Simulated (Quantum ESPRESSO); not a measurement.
# NiO2 (P-3m1) in Quantum ESPRESSO: further runs, part 2 of 2

Quantum ESPRESSO 7.5. The steps go on from the part before.

### 10 Band structure, LDA, collinear spin, ferromagnetic start

pw.in reads:

```
&CONTROL
  calculation = 'scf'
  prefix = 'pwscf'
  outdir = './tmp'
  pseudo_dir = './pseudo'
  tprnfor = .true.
  tstress = .true.
  disk_io = 'low'
/
&SYSTEM
  ibrav = 0
  celldm(1) = 8
  nat = 3
  ntyp = 2
  ecutwfc = 45
  ecutrho = 360
  nbnd = 25
  occupations = 'smearing'
  smearing = 'fd'
  degauss = 0.00367493
  nspin = 2
  starting_magnetization(1) = 0.0556
  starting_magnetization(2) = 0
/
&ELECTRONS
  conv_thr = 6d-10
  electron_maxstep = 120
  mixing_beta = 0.3
/
ATOMIC_SPECIES
Ni    58.6934 ni_lda_v1.4.uspp.F.UPF
O     15.9990 o_lda_v1.2.uspp.F.UPF
CELL_PARAMETERS alat
  0.6611164009274   0.0000000000000   0.0000000000000
 -0.3305582004637   0.5725435980756   0.0000000000000
  0.0000000000000   0.0000000000000   1.0909088923442
ATOMIC_POSITIONS crystal
Ni     0.0000000000    0.0000000000    0.5000000000
O      0.3333333333    0.6666666667    0.2939610000
O      0.6666666667    0.3333333333    0.7060390000
K_POINTS automatic
11 11 6 0 0 0
```

bands.in reads:

```
&CONTROL
  calculation = 'bands'
  prefix = 'pwscf'
  outdir = './tmp'
  pseudo_dir = './pseudo'
  disk_io = 'low'
  verbosity = 'high'
/
&SYSTEM
  ibrav = 0
  celldm(1) = 8
  nat = 3
  ntyp = 2
  ecutwfc = 45
  ecutrho = 360
  nbnd = 25
  occupations = 'smearing'
  smearing = 'fd'
  degauss = 0.00367493
  nspin = 2
  starting_magnetization(1) = 0.0556
  starting_magnetization(2) = 0
/
&ELECTRONS
  conv_thr = 1d-08
  electron_maxstep = 120
  mixing_beta = 0.3
  diago_full_acc = .true.
  startingwfc = 'random'
/
ATOMIC_SPECIES
Ni    58.6934 ni_lda_v1.4.uspp.F.UPF
O     15.9990 o_lda_v1.2.uspp.F.UPF
CELL_PARAMETERS alat
  0.6611164009274   0.0000000000000   0.0000000000000
 -0.3305582004637   0.5725435980756   0.0000000000000
  0.0000000000000   0.0000000000000   1.0909088923442
ATOMIC_POSITIONS crystal
Ni     0.0000000000    0.0000000000    0.5000000000
O      0.3333333333    0.6666666667    0.2939610000
O      0.6666666667    0.3333333333    0.7060390000
K_POINTS crystal
60
 0.0000000000  0.0000000000  0.0000000000 1
 0.0625000000  0.0000000000  0.0000000000 1
 0.1250000000  0.0000000000  0.0000000000 1
 0.1875000000  0.0000000000  0.0000000000 1
 0.2500000000  0.0000000000  0.0000000000 1
 0.3125000000  0.0000000000  0.0000000000 1
 0.3750000000  0.0000000000  0.0000000000 1
 0.4375000000  0.0000000000  0.0000000000 1
 0.5000000000  0.0000000000  0.0000000000 1
 0.4583333333  0.0833333333  0.0000000000 1
 0.4166666667  0.1666666667  0.0000000000 1
 0.3750000000  0.2500000000  0.0000000000 1
 0.3333333333  0.3333333333  0.0000000000 1
 0.2962962963  0.2962962963  0.0000000000 1
 0.2592592593  0.2592592593  0.0000000000 1
 0.2222222222  0.2222222222  0.0000000000 1
 0.1851851852  0.1851851852  0.0000000000 1
 0.1481481481  0.1481481481  0.0000000000 1
 0.1111111111  0.1111111111  0.0000000000 1
 0.0740740741  0.0740740741  0.0000000000 1
 0.0370370370  0.0370370370  0.0000000000 1
 0.0000000000  0.0000000000  0.0000000000 1
 0.0000000000  0.0000000000  0.1250000000 1
 0.0000000000  0.0000000000  0.2500000000 1
 0.0000000000  0.0000000000  0.3750000000 1
 0.0000000000  0.0000000000  0.5000000000 1
 0.0625000000  0.0000000000  0.5000000000 1
 0.1250000000  0.0000000000  0.5000000000 1
 0.1875000000  0.0000000000  0.5000000000 1
 0.2500000000  0.0000000000  0.5000000000 1
 0.3125000000  0.0000000000  0.5000000000 1
 0.3750000000  0.0000000000  0.5000000000 1
 0.4375000000  0.0000000000  0.5000000000 1
 0.5000000000  0.0000000000  0.5000000000 1
 0.4666666667  0.0666666667  0.5000000000 1
 0.4333333333  0.1333333333  0.5000000000 1
 0.4000000000  0.2000000000  0.5000000000 1
 0.3666666667  0.2666666667  0.5000000000 1
 0.3333333333  0.3333333333  0.5000000000 1
 0.3030303030  0.3030303030  0.5000000000 1
 0.2727272727  0.2727272727  0.5000000000 1
 0.2424242424  0.2424242424  0.5000000000 1
 0.2121212121  0.2121212121  0.5000000000 1
 0.1818181818  0.1818181818  0.5000000000 1
 0.1515151515  0.1515151515  0.5000000000 1
 0.1212121212  0.1212121212  0.5000000000 1
 0.0909090909  0.0909090909  0.5000000000 1
 0.0606060606  0.0606060606  0.5000000000 1
 0.0303030303  0.0303030303  0.5000000000 1
 0.0000000000  0.0000000000  0.5000000000 1
 0.5000000000  0.0000000000  0.5000000000 1
 0.5000000000  0.0000000000  0.3750000000 1
 0.5000000000  0.0000000000  0.2500000000 1
 0.5000000000  0.0000000000  0.1250000000 1
 0.5000000000  0.0000000000  0.0000000000 1
 0.3333333333  0.3333333333  0.0000000000 1
 0.3333333333  0.3333333333  0.1250000000 1
 0.3333333333  0.3333333333  0.2500000000 1
 0.3333333333  0.3333333333  0.3750000000 1
 0.3333333333  0.3333333333  0.5000000000 1
```

Potentials or basis: GBRV 1.5 LDA.

On the command line:

```sh
$ OMP_NUM_THREADS=1 mpirun -n 2 pw.x -nk 2 -in pw.in > pw.out
$ OMP_NUM_THREADS=1 mpirun -n 2 pw.x -nk 2 -in bands.in > bands.out
```

Hardware: 2 MPI ranks of Intel Xeon 6975P-C (Granite Rapids), shared host.

It converged, with:

| Quantity | Value |
| --- | --- |
| Free energy | -5546.2015 eV |
| Pressure | -10.4 GPa |
| Largest force | 0.778 eV/Å |
| Band gap on the k mesh | 0.87 eV, indirect (least direct gap 1.14 eV) |
| Band gap along the path | 1.03 eV, indirect (least direct gap 1.33 eV) |
| Net moment | 0.00 μB per cell |
| Absolute moment | 0.00 μB per cell |
| Valence electrons inside the program's atomic spheres | Ni 15.08; O 5.06 |

Forces in eV/Å, atoms in the order of the input:
```
Ni   0.000  0.000  0.000
O    0.000  0.000  0.778
O    0.000  0.000 -0.778
```

Stress tensor (GPa, compression positive):
```
-10.90   0.00   0.00
  0.00 -10.90   0.00
  0.00   0.00  -9.50
```

Levels at the corners of the path, in eV from the valence-band top:
Spin up:
```csv
point,band 12,band 13,band 14,band 15,band 16,band 17,band 18,band 19
Γ,-1.10,-1.10,-0.78,-0.44,2.17,2.17,7.48,10.86
M,-2.22,-1.75,-1.68,-1.03,1.54,2.12,12.22,13.04
K,-2.77,-1.84,-0.74,-0.74,1.27,1.27,13.62,14.58
Γ,-1.10,-1.10,-0.78,-0.44,2.17,2.17,7.48,10.86
A,-2.13,-1.14,-1.14,-0.11,2.21,2.21,9.62,9.67
L,-1.75,-1.71,-1.59,-1.12,1.55,2.03,11.44,12.58
H,-3.05,-1.82,-0.85,-0.85,1.57,1.57,13.25,14.50
A,-2.13,-1.14,-1.14,-0.11,2.21,2.21,9.62,9.67
L,-1.75,-1.71,-1.59,-1.12,1.55,2.03,11.44,12.58
M,-2.22,-1.75,-1.68,-1.03,1.54,2.12,12.22,13.04
K,-2.77,-1.84,-0.74,-0.74,1.27,1.27,13.62,14.58
H,-3.05,-1.82,-0.85,-0.85,1.57,1.57,13.25,14.50
```
Spin down:
```csv
point,band 12,band 13,band 14,band 15,band 16,band 17,band 18,band 19
Γ,-1.10,-1.10,-0.78,-0.44,2.17,2.17,7.48,10.86
M,-2.22,-1.75,-1.68,-1.03,1.54,2.12,12.22,13.04
K,-2.77,-1.84,-0.74,-0.74,1.27,1.27,13.62,14.58
Γ,-1.10,-1.10,-0.78,-0.44,2.17,2.17,7.48,10.86
A,-2.13,-1.14,-1.14,-0.11,2.21,2.21,9.62,9.67
L,-1.75,-1.71,-1.59,-1.12,1.55,2.03,11.44,12.58
H,-3.05,-1.82,-0.85,-0.85,1.57,1.57,13.25,14.50
A,-2.13,-1.14,-1.14,-0.11,2.21,2.21,9.62,9.67
L,-1.75,-1.71,-1.59,-1.12,1.55,2.03,11.44,12.58
M,-2.22,-1.75,-1.68,-1.03,1.54,2.12,12.22,13.04
K,-2.77,-1.84,-0.74,-0.74,1.27,1.27,13.62,14.58
H,-3.05,-1.82,-0.85,-0.85,1.57,1.57,13.25,14.50
```
